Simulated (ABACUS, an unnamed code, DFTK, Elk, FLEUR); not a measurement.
LiH: energy against volume and a worked fit

```xyz
2
Lattice="0.0000 2.0368 2.0368 2.0368 0.0000 2.0368 2.0368 2.0368 0.0000" Properties=species:S:1:pos:R:3 pbc="T T T"
Li    0.0000    0.0000    0.0000
H     2.0368    2.0368    2.0368
```

The cell was scaled at fixed shape and fractions and run with FLEUR, all-electron, FLAPW; PBE, k mesh 11 × 11 × 11 on the cell of 2 atoms, fermi-dirac occupations of 0.05 eV, no spin polarisation, no spin-orbit coupling. Energies are those that the program minimises, any entropy of the smearing included.

| V (Å³/atom) | energy over the lowest row (meV/atom) |
| --- | --- |
| 7.9422 | 0.051 |
| 8.1112 | 0.000 |
| 8.2802 | ? |
| 8.4492 | 2.151 |
| 8.6181 | 4.218 |
| 8.7871 | 6.878 |
| 8.9561 | 10.086 |

Task: Fit the third-order Birch-Murnaghan form, give V0, B0 and B′, and predict the energy left open.

Result: With y = (V0/V)^(2/3), E = E0 + (9 V0 B0/16) [(y - 1)³ B′ + (y - 1)² (6 - 4y)]. Least squares through the rows shown give V0 = 8.0362 Å³/atom, E0 = -0.076 meV, B0 = 36.02 GPa (1 eV/Å³ = 160.218 GPa) and B′ = 3.17, with a largest miss of 0.003 meV. At V = 8.2802 the form with these constants gives 0.723 meV; the run gave 0.728 meV an atom. Other set-ups at this level, from all their volumes (Å³/atom, GPa): ABACUS, PseudoDojo NC SR 0.4.1 PBE standard, plane waves: V0 8.042, B0 36.3; the unnamed code, unnamed-code PAW (earlier soft set): V0 8.045, B0 36.44; DFTK, PseudoDojo SR PBE 0.4.1 standard (PBE): V0 8.044, B0 36.28; Elk, all-electron APW+lo, large basis: V0 8.039, B0 36.08. Measured volume: 8.508 Å³/atom (a printed reference work), so the fit lies -5.5 % from it. The runs are for a static lattice.

Wall times with 2 atoms in the input: PBE equation of state in the unnamed code, 3.7 s on one thread. The hosts were shared, and the unnamed code was a development build.
